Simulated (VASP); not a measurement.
# HgSe (F-43m) in VASP: further runs

Aim: see how the results for HgSe move with the level of theory and the settings. Levels: PBE, HSE03, BLYP+D3. Tasks: single point, relaxation of cell and atoms.

Everything below comes from runs of VASP 6.6.1. Logs are shortened: lines on timing, memory, paths and dates and some standing lists are left out, and cuts for length are marked.

### 1 The crystal as given

Symmetry: F-43m, No. 216, cubic system. Conventional cell: a = 6.078 Å, b = 6.078 Å, c = 6.078 Å, α = 90.00°, β = 90.00°, γ = 90.00°. Hg (site symmetry -43m) has 4 Se at 2.63 Å as nearest neighbours. Se (site symmetry -43m) is surrounded by 4 Hg at 2.63 Å.

### 2 Single point, PBE

The input, INCAR:

```
SYSTEM = HgSe
ALGO = Normal
EDIFF = 1E-6
ENCUT = 520
GGA = PE
ISIF = 2
ISMEAR = 0
LASPH = .TRUE.
LCHARG = .FALSE.
LREAL = .FALSE.
LWAVE = .FALSE.
NBANDS = 16
NELM = 60
PREC = Accurate
SIGMA = 0.025
```

The input, KPOINTS:

```
k-points
0
G
  8 8 8
  0 0 0
```

The input, POSCAR:

```
HgSe
1.0
    0.0000000000      3.0390000000      3.0390000000
    3.0390000000      0.0000000000      3.0390000000
    3.0390000000      3.0390000000      0.0000000000
Hg Se
1 1
Direct
    0.0000000000      0.0000000000      0.0000000000
    0.7500000000      0.7500000000      0.7500000000
```

Potentials or basis: VASP PAW PBE potentials, release 64 (Hg, Se).

Started as:

```console
$ cat potpaw_PBE.64/Hg/POTCAR potpaw_PBE.64/Se/POTCAR > POTCAR
$ mpirun -np 1 vasp_std > vasp.out
```

OUTCAR:

```text
SYSTEM = HgSe
   EDIFF = 1E-6
   ENCUT = 520
   GGA = PE
   ISIF = 2
   ISMEAR = 0
   LASPH = .TRUE.
   LREAL = .FALSE.
   NELM = 60
   PREC = Accurate

 ion  position               nearest neighbor table
   1  0.000  0.000  0.000-   2 2.63   2 2.63   2 2.63   2 2.63
   2  0.750  0.750  0.750-   1 2.63   1 2.63   1 2.63   1 2.63

  LATTYP: Found a face centered cubic cell.
 ALAT       =     6.0780000000

  Lattice vectors:

 A1 = (   0.0000000000,   3.0390000000,   3.0390000000)
 A2 = (   3.0390000000,   0.0000000000,   3.0390000000)
 A3 = (   3.0390000000,   3.0390000000,   0.0000000000)

Analysis of symmetry for initial positions (statically):
=====================================================================
 Subroutine PRICEL returns:
 Original cell was already a primitive cell.

 Routine SETGRP: Setting up the symmetry group for a
 face centered cubic supercell.

 Subroutine GETGRP returns: Found 24 space group operations
 (whereof 24 operations were pure point group operations)
 out of a pool of 48 trial point group operations.

The static configuration has the point symmetry T_d .

Analysis of symmetry for dynamics (positions and initial velocities):
=====================================================================
 Subroutine PRICEL returns:
 Original cell was already a primitive cell.

 Routine SETGRP: Setting up the symmetry group for a
 face centered cubic supercell.

 Subroutine GETGRP returns: Found 24 space group operations
 (whereof 24 operations were pure point group operations)
 out of a pool of 48 trial point group operations.

The dynamic configuration has the point symmetry T_d .

 Subroutine INISYM returns: Found 24 space group operations
 (whereof 24 operations are pure point group operations),
 and found     1 'primitive' translations

----------------------------------------------------------------------------------------

                                     Primitive cell

  volume of cell :      56.1335

  direct lattice vectors                    reciprocal lattice vectors
     0.000000000  3.039000000  3.039000000    -0.164527805  0.164527805  0.164527805
     3.039000000  0.000000000  3.039000000     0.164527805 -0.164527805  0.164527805
     3.039000000  3.039000000  0.000000000     0.164527805  0.164527805 -0.164527805

  length of vectors
     4.297795016  4.297795016  4.297795016     0.284970518  0.284970518  0.284970518

  position of ions in fractional coordinates (direct lattice)
     0.000000000  0.000000000  0.000000000
     0.750000000  0.750000000  0.750000000

  ion indices of the primitive-cell ions
   primitive index   ion index
                 1           1
                 2           2

----------------------------------------------------------------------------------------

 KPOINTS: k-points

Automatic generation of k-mesh.
 Grid dimensions read from file:
 generate k-points for:    8    8    8

 Generating k-lattice:

  Cartesian coordinates                     Fractional coordinates (reciprocal lattice)
    -0.020565976  0.020565976  0.020565976     0.125000000  0.000000000  0.000000000
     0.020565976 -0.020565976  0.020565976     0.000000000  0.125000000  0.000000000
     0.020565976  0.020565976 -0.020565976     0.000000000  0.000000000  0.125000000

  Length of vectors
     0.035621315  0.035621315  0.035621315

  Shift w.r.t. Gamma in fractional coordinates (k-lattice)
     0.000000000  0.000000000  0.000000000

 Subroutine IBZKPT returns following result:
 ===========================================

 Found     29 irreducible k-points:

 Following reciprocal coordinates:
            Coordinates               Weight
  0.000000  0.000000  0.000000      1.000000
  0.125000  0.000000  0.000000      8.000000
  0.250000  0.000000  0.000000      8.000000
  0.375000  0.000000  0.000000      8.000000
  0.500000  0.000000  0.000000      4.000000
  0.125000  0.125000  0.000000      6.000000
[... 16 lines left out ...]
  0.500000  0.250000  0.125000     48.000000
 -0.375000  0.250000  0.125000     24.000000
 [... further k-points ...]
   k-points           NKPTS =     29   k-points in BZ     NKDIM =     29   number of bands    NBANDS=     16
   number of dos      NEDOS =    301   number of ions     NIONS =      2
   total plane-waves  NPLWV =  32768
   dimension x,y,z NGX =    32 NGY =   32 NGZ =   32
   dimension x,y,z NGXF=    64 NGYF=   64 NGZF=   64
   ions per type =               1   1
   NGX,Y,Z   is equivalent  to a cutoff of  12.38, 12.38, 12.38 a.u.
   NGXF,Y,Z  is equivalent  to a cutoff of  24.76, 24.76, 24.76 a.u.
 SYSTEM =  HgSe
   PREC   = accura    normal or accurate (medium, high low for compatibility)
   ISTART =      0    job   : 0-new  1-cont  2-samecut
   ICHARG =      2    charge: 1-file 2-atom 10-const
   ISPIN  =      1    spin polarized calculation?
   LNONCOLLINEAR =      F non collinear calculations
   LSORBIT =      F    spin-orbit coupling
   LASPH  =      T    aspherical Exc in radial PAW
   ENCUT  =  520.0 eV  38.22 Ry    6.18 a.u.   7.99  7.99  7.99*2*pi/ulx,y,z
   NELM   =     60;   NELMIN=  2; NELMDL= -5     # of ELM steps
   EDIFF  = 0.1E-05   stopping-criterion for ELM
   LREAL  =      F    real-space projection
   EDIFFG = 0.1E-04   stopping-criterion for IOM
   NSW    =      0    number of steps for IOM
   IBRION =     -1    ionic relax: 0-MD 1-quasi-New 2-CG
   NFREE  =      0    steps in history (QN), initial steepest desc. (CG)
   ISIF   =      2    stress and relaxation
   ISYM   =      2    0-nonsym 1-usesym 2-fastsym
   POTIM  = 0.5000    time-step for ionic-motion
   TEBEG  =    0.0;   TEEND  =   0.0 temperature during run
   PSTRESS=    0.0 pullay stress
   NELECT =      18.0000    total number of electrons
   NUPDOWN=      -1.0000    fix difference up-down
   EMIN   =  10.00;   EMAX   =-10.00  energy-range for DOS
   EFERMI =   0.00;   METHOD = LEGACY
   ISMEAR =     0;   SIGMA  =   0.03  broadening in eV -4-tet -1-fermi 0-gaus
   EFERMI_NEDOS =   21; number of points for ismear=-14 and -15
   IALGO  =     38    algorithm
   IMIX   =      4    mixing-type and parameters
     AMIX     =   0.40;   BMIX     =  1.00
     AMIX_MAG =   1.60;   BMIX_MAG =  1.00
  volume/ion in A,a.u.               =      28.07       189.40
  Fermi-wavevector in a.u.,A,eV,Ry     =   1.120534  2.117502 17.083421  1.255596
  Thomas-Fermi vector in A             =   2.257181
   LORBIT       =      0    0 simple, 1 ext, 2 COOP (PROOUT), +10 PAW based schemes
   GGA     = PE    functional components
   LHFCALC =     F    Hartree Fock is set to
   AEXX    =    0.0000 exact exchange contribution
   IVDW    =     0    specifies the selected vdW correction
   LEPSILON=     F    determine dielectric tensor
   LRPA    =     F    only Hartree local field effects (RPA)
 non-spin polarized calculation
 Gauss-broadening in eV      SIGMA  =   0.03
  energy-cutoff  :      520.00
  volume of cell :       56.13
 maximum number of plane-waves:      1540
   NGX = 15   NGY = 15   NGZ = 15

 number of electron      18.0000004 magnetization

 Free energy of the ion-electron system (eV)
  ---------------------------------------------------
  ext. energy  EPLUGINS =         0.00000000
  ---------------------------------------------------
  free energy    TOTEN  =        -4.00849965 eV

  energy without entropy =       -4.00842433  energy(sigma->0) =       -4.00846199

 E-fermi :   1.7779     XC(G=0):  -9.0577

 val. band max:        1.7702942921   @ k =   0.0000   0.0000   0.0000
 cond. band min:       2.3906713542   @ k =   0.1250   0.0000   0.0000
 fundamental gap:      0.6203770621
 Fermi energy:         1.7779085242

 k-point     1 :       0.0000    0.0000    0.0000
  band No.  band energies     occupation
      1     -11.7114      2.00000
      2      -5.4163      2.00000
      3      -5.4163      2.00000
      4      -5.4163      2.00000
      5      -4.6685      2.00000
      6      -4.6685      2.00000
[... 8 lines left out ...]
     15      13.0876      0.00000
     16      13.0876      0.00000

 k-point     2 :       0.1250    0.0000    0.0000
  band No.  band energies     occupation
      1     -11.6447      2.00000
      2      -5.3878      2.00000
      3      -5.3856      2.00000
      4      -5.3856      2.00000
      5      -4.6709      2.00000
      6      -4.6709      2.00000
[... 8 lines left out ...]
     15      12.2283      0.00000
     16      12.2283      0.00000

 k-point     3 :       0.2500    0.0000    0.0000
  band No.  band energies     occupation
      1     -11.4785      2.00000
      2      -5.3175      2.00000
      3      -5.3175      2.00000
      4      -5.2448      2.00000
      5      -4.6655      2.00000
      6      -4.6655      2.00000
[... 8 lines left out ...]
     15      11.9323      0.00000
     16      11.9323      0.00000

 k-point     4 :       0.3750    0.0000    0.0000
  band No.  band energies     occupation
      1     -11.3052      2.00000
      2      -5.2621      2.00000
      3      -5.2621      2.00000
      4      -4.8636      2.00000
      5      -4.6392      2.00000
      6      -4.6392      2.00000
[... 8 lines left out ...]
     15      12.6588      0.00000
     16      12.6588      0.00000
[... 324 lines left out ...]
 k-point    22 :       0.3750    0.2500    0.1250
  band No.  band energies     occupation
      1     -11.3521      2.00000
      2      -5.3000      2.00000
      3      -5.2081      2.00000
      4      -5.1356      2.00000
      5      -4.6977      2.00000
      6      -4.6103      2.00000
[... 8 lines left out ...]
     15      13.1898      0.00000
     16      13.9190      0.00000

 k-point    23 :       0.5000    0.2500    0.1250
  band No.  band energies     occupation
      1     -11.2114      2.00000
      2      -5.2123      2.00000
      3      -5.1602      2.00000
      4      -4.8833      2.00000
      5      -4.6350      2.00000
      6      -4.5451      2.00000
[... 8 lines left out ...]
     15      13.4632      0.00000
     16      13.9911      0.00000

 k-point    24 :      -0.3750    0.2500    0.1250
  band No.  band energies     occupation
      1     -11.1520      2.00000
      2      -5.1933      2.00000
      3      -5.1356      2.00000
      4      -4.7215      2.00000
      5      -4.6491      2.00000
      6      -4.2757      2.00000
[... 8 lines left out ...]
     15      13.1914      0.00000
     16      14.0479      0.00000

 [... further k-points ...]

------------------------ aborting loop because EDIFF is reached ----------------------------------------

  FORCE on cell =-STRESS in cart. coord.  units (eV):
  Direction    XX          YY          ZZ          XY          YZ          ZX
  --------------------------------------------------------------------------------------
  -------------------------------------------------------------------------------------
  Total        1.7596368      1.7596368      1.7596368      0.0000000      0.0000000      0.0000000
  in kB       50.2240263     50.2240263     50.2240263      0.0000000      0.0000000      0.0000000
  external PRESSURE =      50.2240263 kB  Pullay stress =       0.0000000 kB

 VOLUME and BASIS-vectors are now :
 -----------------------------------------------------------------------------
  energy-cutoff  :      520.00
  volume of cell :       56.13
      direct lattice vectors                 reciprocal lattice vectors
     0.000000000  3.039000000  3.039000000    -0.164527805  0.164527805  0.164527805
     3.039000000  0.000000000  3.039000000     0.164527805 -0.164527805  0.164527805
     3.039000000  3.039000000  0.000000000     0.164527805  0.164527805 -0.164527805

 POSITION                                       TOTAL-FORCE (eV/Angst)
 -----------------------------------------------------------------------------------
      0.00000      0.00000      0.00000         0.000000      0.000000      0.000000
      4.55850      4.55850      4.55850        -0.000000     -0.000000     -0.000000
 -----------------------------------------------------------------------------------
    total drift:                                0.000000      0.000000      0.000000

  FREE ENERGIE OF THE ION-ELECTRON SYSTEM (eV)
  ---------------------------------------------------
  free  energy   TOTEN  =        -4.0084996498 eV

  energy  without entropy=       -4.0084243264  energy(sigma->0) =       -4.00846199
```

It took 8.2 s on 1 thread of Intel Xeon 6975P-C (Granite Rapids), shared host; peak memory 0.18 GiB.

Results:

- Free energy: -4.0085 eV
- Pressure: 5.0 GPa
- Band gap on the k mesh: none (metal or under the smearing width)

Levels at points of the mesh, in eV from the Fermi level:
```
           k point  band 6  band 7  band 8  band 9  band 10  band 11  band 12  band 13
(0.00, 0.00, 0.00)   -6.45   -0.94   -0.01   -0.01    -0.01     5.48     5.48     5.48
(0.50, 0.00, 0.00)   -6.12   -5.54   -0.99   -0.99     1.11     6.24     6.24     7.01
(0.50, 0.50, 0.00)   -6.08   -5.11   -2.32   -2.32     2.77     2.98     8.48     9.85
```

### 3 Single point, PBE

The input, INCAR:

```
SYSTEM = HgSe
ALGO     = Normal         ! electronic algorithm
EDIFF    = 1E-6           ! SCF threshold, eV
ENCUT    = 520            ! plane-wave cutoff, eV
GGA      = PE             ! functional
ISIF     = 2              ! what is computed and relaxed
ISMEAR   = 0              ! smearing method
LASPH    = .True.         ! aspherical terms in the spheres
LCHARG   = .False.        ! write CHGCAR
LREAL    = .False.        ! projectors in reciprocal space
LWAVE    = .False.        ! write WAVECAR
NBANDS   = 16             ! bands
NELM     = 80             ! most SCF steps
PREC     = Accurate       ! precision mode
SIGMA    = 0.018000000000000002 ! smearing width, eV
```

The input, KPOINTS:

```
k-points
0
Gamma
  8 8 8
  0 0 0
```

POSCAR is that of step 2.

Potentials or basis: VASP PAW PBE potentials, release 64 (Hg, Se).

Started as:

```console
$ cat potpaw_PBE.64/Hg/POTCAR potpaw_PBE.64/Se/POTCAR > POTCAR
$ mpirun -np 1 vasp_std > vasp.out
```

Wall time 8.3 s (1 thread of Intel Xeon 6975P-C (Granite Rapids), shared host); peak memory 0.18 GiB.

It converged, with:

| Quantity | Value |
| --- | --- |
| Free energy | -4.0085 eV |
| Pressure | 5.0 GPa |
| Band gap on the k mesh | none (metal or under the smearing width) |

Levels at points of the mesh, in eV from the Fermi level:
```tsv
k point	band 7	band 8	band 9	band 10	band 11	band 12
(0.00, 0.00, 0.00)	-0.94	-0.01	-0.01	-0.01	5.48	5.48
(0.50, 0.00, 0.00)	-5.54	-0.98	-0.98	1.11	6.25	6.25
(0.50, 0.50, 0.00)	-5.11	-2.32	-2.32	2.78	2.99	8.49
```

Spin-orbit coupling is left out, which matters for the levels of Hg.

### 4 Relaxation of cell and atoms, HSE03

POSCAR is that of step 3.

The input, INCAR.step1:

```
SYSTEM = HgSe
PREC = Accurate
ENCUT = 600
EDIFF = 1E-5
ISMEAR = -1
SIGMA = 0.05
LREAL = .False.
LASPH = .True.
NELM = 60
ALGO = Normal
LWAVE = .True.
LCHARG = .False.
GGA = PE
```

The input, INCAR.step2:

```
SYSTEM = HgSe
PREC = Accurate
ENCUT = 600
EDIFF = 1E-7
ISMEAR = -1
SIGMA = 0.05
LREAL = .False.
LASPH = .True.
NELM = 60
ALGO = Normal
ISIF = 3
LWAVE = .False.
LCHARG = .False.
GGA = PE
LHFCALC = .True.
HFSCREEN = 0.3
PRECFOCK = Fast
IBRION = 2
NSW = 40
EDIFFG = -0.01
ISTART = 1
```

The input, KPOINTS:

```
regular mesh
0
Gamma
  4 4 4
  0 0 0
```

Started as:

```console
$ cat potpaw_PBE.64/Hg/POTCAR potpaw_PBE.64/Se/POTCAR > POTCAR
$ cp INCAR.step1 INCAR
$ mpirun -np 1 vasp_std > vasp.out
$ cp INCAR.step2 INCAR
$ mpirun -np 1 vasp_std > vasp.out
```

Run time: 9.3 min. Hardware: 1 thread of Intel Xeon 6975P-C (Granite Rapids), shared host; peak memory 0.32 GiB.

The run converged. Its results:

```
Free energy                            : -5.0418 eV
Relaxed volume                         : 29.91 Å³/atom
Relaxed cell                           : a = 4.390 Å, b = 4.390 Å, c = 4.390 Å, α = 60.00°, β = 60.00°, γ = 60.00°
Space group after relaxing (to 0.05 Å) : F-43m (No. 216)
Energy gained by relaxing              : 19.8 meV/atom
Ionic steps                            : 3
Pressure after relaxing                : 0.0 GPa
Band gap on the k mesh                 : none (metal or under the smearing width)
```

Step by step:
| step | energy change (eV) | largest force (eV/Å) | pressure (GPa) | volume (Å³) |
| --- | --- | --- | --- | --- |
| 1 | 0.0000 | 0.0000 | 3.65 | 56.13 |
| 2 | -0.0329 | 0.0000 | -1.25 | 61.49 |
| 3 | -0.0395 | 0.0000 | 0.01 | 59.82 |

Final structure:
```cif
data_structure
_symmetry_space_group_name_H-M 'P 1'
_symmetry_Int_Tables_number 1
_cell_length_a 4.3899
_cell_length_b 4.3899
_cell_length_c 4.3899
_cell_angle_alpha 60.000
_cell_angle_beta 60.000
_cell_angle_gamma 60.000
_cell_volume 59.82
loop_
_atom_site_label
_atom_site_type_symbol
_atom_site_fract_x
_atom_site_fract_y
_atom_site_fract_z
_atom_site_occupancy
Hg1 Hg 0.00000 0.00000 0.00000 1
Se1 Se 0.75000 0.75000 0.75000 1
```

Levels at points of the mesh, in eV from the Fermi level:
```csv
k point,band 7,band 8,band 9,band 10,band 11,band 12
"(0.00, 0.00, 0.00)",-0.43,-0.03,-0.03,-0.03,6.26,6.26
"(0.50, 0.00, 0.00)",-5.38,-0.95,-0.95,1.73,6.99,6.99
"(0.50, 0.50, 0.00)",-5.12,-2.21,-2.21,3.37,3.67,9.14
```

Caveat: the k mesh is coarse (spacing up to 0.45 Å⁻¹), so the values aren't converged, least of all with exact exchange; the PAW data sets were made with another functional, which shifts forces and pressure a little. The run has no spin-orbit coupling, so splittings on Hg are missing.

(Continued in part 2 of 2.)
